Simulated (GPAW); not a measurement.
# CdO (Monteponite) (Fm-3m) in GPAW: notebook

The runs below take CdO (Monteponite) through band structure, with PBEsol, RPBE, revPBE, PBE.

All numbers are computed with GPAW 26.7.0; they aren't measurements. Logs are shortened: lines on timing, memory, paths and dates and some standing lists are left out, and cuts for length are marked. The log counts tension as positive stress, the text compression.

## 1. The crystal as given

Symmetry: Fm-3m, No. 225, cubic system. Conventional cell: a = 4.699 Å, b = 4.699 Å, c = 4.699 Å, α = 90.00°, β = 90.00°, γ = 90.00°. Cd (site symmetry m-3m) is surrounded by 6 O at 2.35 Å. Around O (site symmetry m-3m) lie 6 Cd at 2.35 Å.

## 2. Band structure, PBEsol, spin-orbit coupling, no magnetisation

Input file run.py:

```python
import numpy as np
from ase.dft.bandgap import bandgap
from ase.io import read, write
from ase.units import GPa
from gpaw import GPAW, PW, setup_paths
from gpaw.spinorbit import soc_eigenstates

setup_paths.insert(0, '.')

atoms = read('CdO.xyz')

calc = GPAW(mode=PW(800),
            xc='PBEsol',
            kpts={'size': (7, 7, 7), 'gamma': True},
            occupations={'name': 'fermi-dirac', 'width': 0.05},
            nbands=18,
            convergence={'density': 1e-05, 'energy': 1e-05},
            maxiter=150,
            txt='gpaw.txt')
atoms.calc = calc
energy = atoms.get_potential_energy()
forces = atoms.get_forces()
stress = atoms.get_stress()
calc.write('gs.gpw')
write('result.traj', atoms)
print(f'Energy: {energy:.6f} eV')
print('Forces (eV/A):')
print(forces.round(4))
print('Stress (GPa):', (stress / GPa).round(3))
print('Fermi level:', round(calc.get_fermi_level(), 4), 'eV')
print(f'Gap: {bandgap(calc)[0]:.4f} eV, direct: {bandgap(calc, direct=True)[0]:.4f} eV')

path = atoms.cell.bandpath('GXWKGLUWLK,UX', npoints=100, eps=1e-4)
bs_calc = calc.fixed_density(kpts=path, symmetry='off', nbands=27,
                             convergence={'bands': 'CBM+6.0', 'eigenstates': 1e-6}, txt='bands.txt')
bs = bs_calc.band_structure()
bs.write('bs.json')
print(f'Gap on the path: {bandgap(bs_calc)[0]:.4f} eV')

soc = soc_eigenstates(bs_calc, theta=0, phi=0)
np.savetxt('soc_bands.dat', soc.eigenvalues(), fmt='%.4f')
mesh = soc_eigenstates('gs.gpw', theta=0, phi=0)
np.savetxt('soc_mesh.dat', mesh.eigenvalues(), fmt='%.4f')
print('Fermi level with spin-orbit coupling:', round(mesh.fermi_level, 4), 'eV')
```

Input file CdO.xyz:

```xyz
2
Lattice="0.0000000000 2.3495000000 2.3495000000 2.3495000000 0.0000000000 2.3495000000 2.3495000000 2.3495000000 0.0000000000" Properties=species:S:1:pos:R:3 pbc="T T T"
Cd     0.0000000000      0.0000000000      0.0000000000
O      2.3495000000      2.3495000000      2.3495000000
```

Potentials or basis: PAW data sets generated in the run's folder for this functional, pw.

Started as:

```console
gpaw-setup -f PBEsol Cd O
OMP_NUM_THREADS=1 python run.py
```

gpaw.txt:

```text
__  _  _
 | _ |_)|_||  |
 |__||  | ||/\| - 26.7.0

Input parameters:
  mode=PW(ecut=800.0),
  convergence={'density': 1e-05, 'energy': 1e-05},
  kpts=MonkhorstPack(size=(7, 7, 7), gamma=True),
  maxiter=150,
  nbands=18,
  occupations=Occupations(name='fermi-dirac', width=0.05),
  xc=XC(name='PBEsol')

Diagonalizing LCAO Hamiltonian
Converting LCAO to pw mode

               O

       Cd

Atoms  # Å, Bohr magnetons
|   | symbol |        x |        y |        z |    initial magnetic moments |
|---|--------|----------|----------|----------|-----------------------------|
| 0 |     Cd | 0.000000 | 0.000000 | 0.000000 | ( 0.0000,  0.0000,  0.0000) |
| 1 |      O | 2.349500 | 2.349500 | 2.349500 | ( 0.0000,  0.0000,  0.0000) |

Unit cell  # Å
| periodic |        x |        y |        z |  lengths |    angles |
|----------|----------|----------|----------|----------|-----------|
|      yes | 0.000000 | 2.349500 | 2.349500 | 3.322695 | 60.000000 |
|      yes | 2.349500 | 0.000000 | 2.349500 | 3.322695 | 60.000000 |
|      yes | 2.349500 | 2.349500 | 0.000000 | 3.322695 | 60.000000 |

Number of symmetries: 48
Symmetry operations  # r_c * U_cc + t_c -> r_c
|    | kind |            matrix            |
|----|------|------------------------------|
|  0 |  σ   |  1, 0, 0,  1, 0,-1,  1,-1, 0 |
|  1 |  C2  |  1, 0, 0,  1,-1, 0,  1, 0,-1 |
|  2 |  E   |  1, 0, 0,  0, 1, 0,  0, 0, 1 |
|  3 |  σ   |  1, 0, 0,  0, 0, 1,  0, 1, 0 |
|  4 |  C4  |  1, 0,-1,  1, 0, 0,  1,-1, 0 |
|  5 |  S6  |  1, 0,-1,  1,-1, 0,  1, 0, 0 |
|  6 |  σ   |  1, 0,-1,  0, 1,-1,  0, 0,-1 |
|  7 |  C3  |  1, 0,-1,  0, 0,-1,  0, 1,-1 |
|  8 |  S6  |  1,-1, 0,  1, 0, 0,  1, 0,-1 |
|  9 |  C4  |  1,-1, 0,  1, 0,-1,  1, 0, 0 |
| 10 |  C3  |  1,-1, 0,  0,-1, 1,  0,-1, 0 |
| 11 |  σ   |  1,-1, 0,  0,-1, 0,  0,-1, 1 |
| 12 |  σ   |  0, 1, 0,  1, 0, 0,  0, 0, 1 |
| 13 |  C4  |  0, 1, 0,  0, 1,-1, -1, 1, 0 |
| 14 |  C3  |  0, 1, 0,  0, 0, 1,  1, 0, 0 |
| 15 |  S6  |  0, 1, 0, -1, 1, 0,  0, 1,-1 |
| 16 |  C2  |  0, 1,-1,  1, 0,-1,  0, 0,-1 |
| 17 |  σ   |  0, 1,-1,  0, 1, 0, -1, 1, 0 |
| 18 |  S4  |  0, 1,-1,  0, 0,-1,  1, 0,-1 |
| 19 |  C4  |  0, 1,-1, -1, 1, 0,  0, 1, 0 |
| 20 |  C3  |  0, 0, 1,  1, 0, 0,  0, 1, 0 |
| 21 |  σ   |  0, 0, 1,  0, 1, 0,  1, 0, 0 |
| 22 |  S6  |  0, 0, 1,  0,-1, 1, -1, 0, 1 |
| 23 |  C4  |  0, 0, 1, -1, 0, 1,  0,-1, 1 |
| 24 |  S4  |  0, 0,-1,  1, 0,-1,  0, 1,-1 |
| 25 |  C3  |  0, 0,-1,  0, 1,-1,  1, 0,-1 |
| 26 |  C2  |  0, 0,-1,  0,-1, 0, -1, 0, 0 |
| 27 |  S6  |  0, 0,-1, -1, 0, 0,  0,-1, 0 |
| 28 |  S4  |  0,-1, 1,  1,-1, 0,  0,-1, 0 |
| 29 |  C4  |  0,-1, 1,  0, 0, 1, -1, 0, 1 |
| 30 |  C2  |  0,-1, 1,  0,-1, 0,  1,-1, 0 |
| 31 |  σ   |  0,-1, 1, -1, 0, 1,  0, 0, 1 |
| 32 |  C3  |  0,-1, 0,  1,-1, 0,  0,-1, 1 |
| 33 |  S6  |  0,-1, 0,  0, 0,-1, -1, 0, 0 |
| 34 |  S4  |  0,-1, 0,  0,-1, 1,  1,-1, 0 |
| 35 |  C2  |  0,-1, 0, -1, 0, 0,  0, 0,-1 |
| 36 |  C2  | -1, 1, 0,  0, 1, 0,  0, 1,-1 |
| 37 |  S6  | -1, 1, 0,  0, 1,-1,  0, 1, 0 |
| 38 |  S4  | -1, 1, 0, -1, 0, 1, -1, 0, 0 |
| 39 |  C3  | -1, 1, 0, -1, 0, 0, -1, 0, 1 |
| 40 |  S6  | -1, 0, 1,  0, 0, 1,  0,-1, 1 |
| 41 |  C2  | -1, 0, 1,  0,-1, 1,  0, 0, 1 |
| 42 |  C3  | -1, 0, 1, -1, 1, 0, -1, 0, 0 |
| 43 |  S4  | -1, 0, 1, -1, 0, 0, -1, 1, 0 |
| 44 |  C2  | -1, 0, 0,  0, 0,-1,  0,-1, 0 |
| 45 |  i   | -1, 0, 0,  0,-1, 0,  0, 0,-1 |
| 46 |  σ   | -1, 0, 0, -1, 1, 0, -1, 0, 1 |
| 47 |  C2  | -1, 0, 0, -1, 0, 1, -1, 1, 0 |

BZ-sampling:
  Number of BZ points: 343
  Number of IBZ points: 20

  Monkhorst-Pack size: [7, 7, 7]
  Monkhorst-Pack shift: [0, 0, 0]

K-points  # in reciprocal-cell coordinates
|     |                                coordinates |     weight |
|-----|--------------------------------------------|------------|
|   0 | (  0.00000000,   0.00000000,   0.00000000) | 0.00291545 |
|   1 | (  0.14285714,   0.14285714,   0.00000000) | 0.01749271 |
|   2 | (  0.14285714,   0.14285714,   0.14285714) | 0.02332362 |
|   3 | (  0.28571429,   0.14285714,   0.14285714) | 0.03498542 |
|   4 | (  0.28571429,   0.28571429,   0.00000000) | 0.01749271 |
|   5 | (  0.28571429,   0.28571429,   0.14285714) | 0.06997085 |
|   6 | (  0.28571429,   0.28571429,   0.28571429) | 0.02332362 |
|   7 | (  0.42857143,  -0.28571429,  -0.28571429) | 0.03498542 |
|   8 | (  0.42857143,   0.28571429,  -0.42857143) | 0.13994169 |
|   9 | (  0.42857143,   0.28571429,  -0.28571429) | 0.06997085 |
| ... |                                            |            |
|  19 | (  0.42857143,   0.42857143,   0.42857143) | 0.02332362 |

Plane wave coefficients: 1363
Cutoff: 800.0 eV

Spin-components: 1 (collinear spins)
Bands:           18
Projectors:      11
Spin-degeneracy: 2
Datatype:        complex128

Parallelization:
  kpt:    1
  domain: 1
  band:   1

Density:
  Valence electrons: 18.0
  Components: 1
  Grid points: [24 24 24]
  Charge: 0.0  # |e|

Potential:
  Grid points: [24 24 24]

species:
  Cd:
    name:    Cadmium
    Z:       48.0
    valence: 12
    core:    36
    charge:  0.0  # [|e|]
    compensation charges:
      type: gauss
      rc: 0.38  # [Å]
      lmax: 2
    cutoffs:
      filter: 2.12  # [Å]
      core: 2.62  # [Å]
    projectors
    | kind |    occ | energy [eV] | rcut [Å] |
    |------|--------|-------------|----------|
    |   5s |  2.000 |      -5.696 |    1.191 |
    |   5p |  0.000 |      -1.145 |    1.228 |
    |   4d | 10.000 |     -11.735 |    1.164 |
    |    s |        |      21.516 |    1.191 |
    |    p |        |      26.066 |    1.228 |
    |    d |        |      15.476 |    1.164 |

    Using partial waves for Cd as LCAO basis

  O:
    name:    Oxygen
    Z:       8.0
    valence: 6
    core:    2
    charge:  0.0  # [|e|]
    compensation charges:
      type: gauss
      rc: 0.21  # [Å]
      lmax: 2
    cutoffs:
      filter: 1.17  # [Å]
      core: 0.83  # [Å]
    projectors
    | kind |    occ | energy [eV] | rcut [Å] |
    |------|--------|-------------|----------|
    |   2s |  2.000 |     -23.808 |    0.688 |
    |   2p |  4.000 |      -8.972 |    0.598 |
    |    s |        |       3.404 |    0.688 |
    |    p |        |      18.239 |    0.598 |
    |    d |        |       0.000 |    0.619 |

    Using partial waves for O as LCAO basis

Reference energy: -154136.277286  # eV

eigensolver:
  PPCG
  Converge bands: occupied
  niter=2

density mixing:
  MSR1-Mixer
  Pratt-step length: 0.05
  Maximum mixing coefficient: 0.75
  Old densities: 10
  SVD Regularization: 0.005
  Good broyden scale: 1.0
  Trust region scale: 1.0
  Backstep threshold: 4.0
  History deletion threshold: 6.0
  Fourier metric: weight=20.0, sigma=0.015

occupation numbers:
  Fermi-Dirac:
    width: 0.0500  # eV

poisson solver:
  ecut: 6400.0  # eV

xc functional:
  name: PBEsol with 2 nearest neighbor stencil

convergence criteria:
[... 6 lines left out ...]
|iter     | |      energy | eigst |  dens |
|---------|-|-------------|-------|-------|
|iter:   1| |  -10.559448 | -0.48 |       |
|iter:   2| |  -10.070554 | -2.24 | -0.97 |
|iter:   3| |   -8.978583 | -1.20 | -1.03 |
|iter:   4| |   -8.961316 | -3.40 | -1.52 |
|iter:   5| |   -8.953998 | -3.62 | -1.76 |
|iter:   6| |   -8.954018 | -5.50 | -3.00 |
|iter:   7| |   -8.954024c| -6.54 | -3.39 |
|iter:   8| |   -8.954024c| -8.60c| -4.49 |
|iter:   9| |   -8.954024c| -8.69c| -5.12c|

Converged in 9 steps
Energy contributions relative to reference atoms: (reference = -154136.277286)

Energy contributions:
  Kinetic:          25.249792
  Coulomb:         -22.524993
  Zero:              0.207677
  External:          0.000000
  Xc:              -11.885789
  Entropy:          -0.001420
  Spinorbit:         0.000000
  ----------------------------
  Free energy:      -8.954734
  Extrapolated:     -8.954024

dipole moment: (-15.317907, -15.317907, -15.317907)  # |e|*Ang

Fermi level: 6.361
Eigenvalues  # (at kpt = [0.000, 0.000, 0.000])
| band index |      eig [eV] | occ [0-2] |
|------------|---------------|-----------|
|          0 |       -11.071 |     2.000 |
|        ... |               |           |
|          2 |        -0.357 |     2.000 |
|          3 |        -0.357 |     2.000 |
|          4 |        -0.060 |     2.000 |
|          5 |        -0.060 |     2.000 |
|          6 |         4.820 |     2.000 |
|          7 |         4.820 |     2.000 |
[... 8 lines left out ...]
|         16 |        24.261 |     0.000 |
|         17 |        29.329 |     0.000 |

No gap
No difference between direct/indirect transitions

Forces  # eV/Ang
|        x |       y |       z |
|----------|---------|---------|
| -0.00000 | 0.00000 | 0.00000 |  # Cd   0
|  0.00000 | 0.00000 | 0.00000 |  # O    1

Stress tensor  # eV/Ang^3
|        x |         y |         z |
|----------|-----------|-----------|
| 0.007703 |  0.000000 |  0.000000 |
| 0.000000 |  0.007703 | -0.000000 |
| 0.000000 | -0.000000 |  0.007703 |

# Writing to gs.gpw (mode='')
```

It took 51 s on 1 thread of Arm Neoverse V1, shared host; peak memory 0.29 GiB.

What came out:

```yaml
Free_energy: -8.9547 eV
Pressure: -1.2 GPa
Band_gap_along_the_path: none (metal or under the smearing width)
```

Levels at the corners of the path, in eV from the Fermi level:
```tsv
point	band 16	band 17	band 18	band 19	band 20
Γ	-1.52	-1.52	-1.52	-0.65	-0.65
X	-2.57	-2.48	-2.48	3.66	3.66
W	-3.17	-2.02	-2.02	5.80	5.80
K	-3.04	-1.42	-1.42	5.20	5.20
Γ	-1.52	-1.52	-1.52	-0.65	-0.65
L	-0.13	-0.09	-0.09	4.11	4.11
U	-3.04	-1.42	-1.42	5.20	5.20
W	-3.17	-2.02	-2.02	5.80	5.80
L	-0.13	-0.09	-0.09	4.11	4.11
K	-3.04	-1.42	-1.42	5.20	5.20
U	-3.04	-1.42	-1.42	5.20	5.20
X	-2.57	-2.48	-2.48	3.66	3.66
```

Caveat: spin-orbit coupling was added after a scalar SCF, so levels and gaps hold it while energy, forces, pressure and moments don't; this program's spin-orbit splittings come out too wide for heavy elements; this crystal is a semiconductor, whose small gap the functional closes, so the metal is an error of the method.

## 3. Band structure, RPBE

Input file run.py:

```python
from ase.dft.bandgap import bandgap
from ase.io import read, write
from ase.units import Bohr, GPa
from gpaw import GPAW, PW
from gpaw.elf import elf_from_dft_calculation

atoms = read('CdO.xyz')

calc = GPAW(mode=PW(800),
            xc='RPBE',
            kpts={'size': (10, 10, 10), 'gamma': True},
            occupations={'name': 'fermi-dirac', 'width': 0.05},
            nbands=18,
            convergence={'density': 1e-05, 'energy': 1e-05},
            maxiter=150,
            txt='gpaw.txt')
atoms.calc = calc
energy = atoms.get_potential_energy()
forces = atoms.get_forces()
stress = atoms.get_stress()
calc.write('gs.gpw')
write('result.traj', atoms)
print(f'Energy: {energy:.6f} eV')
print('Forces (eV/A):')
print(forces.round(4))
print('Stress (GPa):', (stress / GPa).round(3))
print('Fermi level:', round(calc.get_fermi_level(), 4), 'eV')
print(f'Gap: {bandgap(calc)[0]:.4f} eV, direct: {bandgap(calc, direct=True)[0]:.4f} eV')

# fields on the real-space grid
write('density.cube', atoms, data=calc.get_pseudo_density() * Bohr**3)
write('potential.cube', atoms, data=calc.get_electrostatic_potential())
write('elf.cube', atoms, data=elf_from_dft_calculation(calc).data)

path = atoms.cell.bandpath('GXWKGLUWLK,UX', npoints=60, eps=1e-4)
bs_calc = calc.fixed_density(kpts=path, symmetry='off', nbands=27,
                             convergence={'bands': 'CBM+6.0', 'eigenstates': 1e-6}, txt='bands.txt')
bs = bs_calc.band_structure()
bs.write('bs.json')
print(f'Gap on the path: {bandgap(bs_calc)[0]:.4f} eV')
```

CdO.xyz is that of step 2.

Potentials or basis: the program's PAW data sets (release 1.2.1) made for this functional, pw.

Started as:

```console
OMP_NUM_THREADS=1 python run.py
```

Wall time 51 s (1 thread of Arm Neoverse V1, shared host); peak memory 0.25 GiB.

It converged, with:

- Free energy: -7.3254 eV
- Pressure: 10.0 GPa
- Band gap along the path: none (metal or under the smearing width)

Levels at the corners of the path, in eV from the Fermi level:
```
point  band 6  band 7  band 8  band 9  band 10
    Γ   -6.54   -1.55   -1.55   -1.55    -0.51
    X   -5.85   -4.48   -2.50   -2.50     3.84
    W   -5.95   -3.16   -3.16   -2.02     5.93
    K   -6.14   -3.55   -3.03   -1.43     5.37
    Γ   -6.54   -1.55   -1.55   -1.55    -0.51
    L   -6.29   -3.94   -0.16   -0.16     4.32
    U   -6.14   -3.55   -3.03   -1.43     5.37
    W   -5.95   -3.16   -3.16   -2.02     5.93
    L   -6.29   -3.94   -0.16   -0.16     4.32
    K   -6.14   -3.55   -3.03   -1.43     5.37
    U   -6.14   -3.55   -3.03   -1.43     5.37
    X   -5.85   -4.48   -2.50   -2.50     3.84
```

Caveat: this crystal is a semiconductor, whose small gap the functional closes, so the metal is an error of the method.

## 4. Band structure, revPBE

Edit run.py of step 3 so:

```diff
@@ -2,10 +2,9 @@
 from ase.io import read, write
-from ase.units import Bohr, GPa
+from ase.units import GPa
 from gpaw import GPAW, PW
-from gpaw.elf import elf_from_dft_calculation
 
-atoms = read('CdO.xyz')
+atoms = read('POSCAR')
 
 calc = GPAW(mode=PW(800),
-            xc='RPBE',
+            xc='revPBE',
             kpts={'size': (10, 10, 10), 'gamma': True},
@@ -29,8 +28,3 @@
 
-# fields on the real-space grid
-write('density.cube', atoms, data=calc.get_pseudo_density() * Bohr**3)
-write('potential.cube', atoms, data=calc.get_electrostatic_potential())
-write('elf.cube', atoms, data=elf_from_dft_calculation(calc).data)
-
-path = atoms.cell.bandpath('GXWKGLUWLK,UX', npoints=60, eps=1e-4)
+path = atoms.cell.bandpath('GXWKGLUWLK,UX', npoints=100, eps=1e-4)
 bs_calc = calc.fixed_density(kpts=path, symmetry='off', nbands=27,
```

Input file POSCAR:

```
CdO
1.0
    0.0000000000      2.3495000000      2.3495000000
    2.3495000000      0.0000000000      2.3495000000
    2.3495000000      2.3495000000      0.0000000000
Cd O
1 1
Direct
    0.0000000000      0.0000000000      0.0000000000
    0.5000000000      0.5000000000      0.5000000000
```

Started as:

```console
OMP_NUM_THREADS=1 python run.py
```

Run time: 59 s. Hardware: 1 thread of Arm Neoverse V1, shared host; peak memory 0.28 GiB.

It converged, with:

```yaml
Free_energy: -7.4344 eV
Pressure: 8.8 GPa
Band_gap_along_the_path: none (metal or under the smearing width)
```

Levels at the corners of the path, in eV from the Fermi level:
| point | band 6 | band 7 | band 8 | band 9 | band 10 |
| --- | --- | --- | --- | --- | --- |
| Γ | -6.53 | -1.55 | -1.55 | -1.55 | -0.54 |
| X | -5.84 | -4.50 | -2.51 | -2.51 | 3.81 |
| W | -5.94 | -3.16 | -3.16 | -2.02 | 5.91 |
| K | -6.13 | -3.56 | -3.04 | -1.44 | 5.34 |
| Γ | -6.53 | -1.55 | -1.55 | -1.55 | -0.54 |
| L | -6.28 | -3.95 | -0.16 | -0.16 | 4.30 |
| U | -6.13 | -3.56 | -3.04 | -1.44 | 5.34 |
| W | -5.94 | -3.16 | -3.16 | -2.02 | 5.91 |
| L | -6.28 | -3.95 | -0.16 | -0.16 | 4.30 |
| K | -6.13 | -3.56 | -3.04 | -1.44 | 5.34 |
| U | -6.13 | -3.56 | -3.04 | -1.44 | 5.34 |
| X | -5.84 | -4.50 | -2.51 | -2.51 | 3.81 |

Caveat: this crystal is a semiconductor, whose small gap the functional closes, so the metal is an error of the method.

[end of part 1 of 2]
